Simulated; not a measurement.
Runs of the program on TiAs. The structure is hexagonal, space group P6_3/mmc (No. 194). Conventional cell: a = 3.680 Å, b = 3.680 Å, c = 6.024 Å, α = 90.00°, β = 90.00°, γ = 120.00°. As (site symmetry -6m2) has 6 Ti at 2.60 Å as nearest neighbours. Ti (site symmetry -3m) has 6 As at 2.60 Å as nearest neighbours. The cell is a database's computed one.

| task | level | points for each segment of the path | gap on the mesh (eV) | pressure (GPa) |
| --- | --- | --- | --- | --- |
| single point | PBE0 | - | none | -2.7 |
| band structure | HSE03 | 4 | none | -2.0 |
| single point | B3LYP | - | none | (a) |
| single point | PBEsol0 | - | none | -5.9 |
| band structure | HSEsol | 4 | none | -5.6 |
| band structure | HSE06 | 4 | none | (b) |

Alike in all rows: potentials or basis built-in PAW; no spin polarisation; cell as given; k mesh 4 × 4 × 3; cutoff (eV) 420; smearing fermi-dirac 0.05 eV; the mesh is coarse, so values aren't converged.

Question: Fill in the values left out.

Answer: (a) 2.5; (b) -2.4.

Caveats: all runs use coarse meshes; the PAW data sets come from PBE, with cores solved anew for the run's functional, which leaves a small shift of forces and pressure; the thresholds are loose for stress.

A k mesh can miss the band edges, and the runs leave out spin-orbit coupling on As.

A gap of «none» marks a metal or a gap under the smearing width.

Cost: 6 timed runs behind this (inputs of 4 atoms) took 17 s to 4.1 min of wall time each (median 33 s), on 2 threads of various AMD EPYC and Arm Neoverse processors, plus one NVIDIA H100 GPU for 4 of the runs. Of these: B3LYP single point, 17 s on one NVIDIA H100 GPU, with 2 threads; HSE03 band structure, 4.1 min on 2 threads. This isn't a like-for-like benchmark. The hosts were shared, and the program was a development build.
